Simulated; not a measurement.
ZnIn$_{2}$S$_{4}$, a database entry at a rescaled volume

```
S Zn In
1.0
     0.00000    5.24210    5.24210
     5.24210    0.00000    5.24210
     5.24210    5.24210    0.00000
S Zn In
8 2 4
Direct
  0.38300 0.38300 0.38300
  0.39900 0.86700 0.86700
  0.38300 0.38300 0.85100
  0.86700 0.39900 0.86700
  0.85100 0.38300 0.38300
  0.86700 0.86700 0.86700
  0.38300 0.85100 0.38300
  0.86700 0.86700 0.39900
  0.50000 0.50000 0.50000
  0.75000 0.75000 0.75000
  0.12500 0.12500 0.12500
  0.62500 0.12500 0.12500
  0.12500 0.12500 0.62500
  0.12500 0.62500 0.12500
```

The numbers come from plane-wave PAW DFT: r2SCAN, no spin polarisation, 500 eV, 4×4×4 Γ-centred k points, cold occupations (width 0.0224 eV). Nothing was relaxed.

(1) What do density and ELF say about some of the short contacts?

(2) What is the band gap?

(3) Is the cell too large or too small?

(4) What is the character of the valence top and the conduction bottom?

(5) Where is the largest force?

Origin: a database entry at a rescaled volume. Caveats: forces this large suggest misplaced atoms in the database entry; atoms or cell far from equilibrium.

Answers

(1) S–Zn at 2.12 Å: least valence density 0.69 e/Å³ and ELF 0.36 there. In–S at 2.71 Å: least valence density 0.31 e/Å³ and ELF 0.31 there. These are pseudo-fields; inside the PAW spheres they differ from the all-electron ones.

(2) The gap is 1.13 eV, indirect (the least direct gap found is 1.32 eV).

(3) The pressure is 3.9 GPa (compression positive), so with the atoms held at these fractions the cell would first expand; the forces are large, so a full relaxation may end otherwise.

(4) Within 0.7 eV of the edges, the states project mainly on S p (93 %) below the gap and on In s (46 %) and S p (35 %) above it.

(5) The largest is on S1 (and as large on other atoms): 4.00 eV/Å, components (-2.31, -2.31, -2.31). It makes 180° with the line to a nearest neighbour, Zn9 at 2.12 Å, pointing away from it.

Time and hardware: the run behind this (14 atoms in its input) took 2.8 min of wall time on one thread (processor not recorded). The program was a development build.
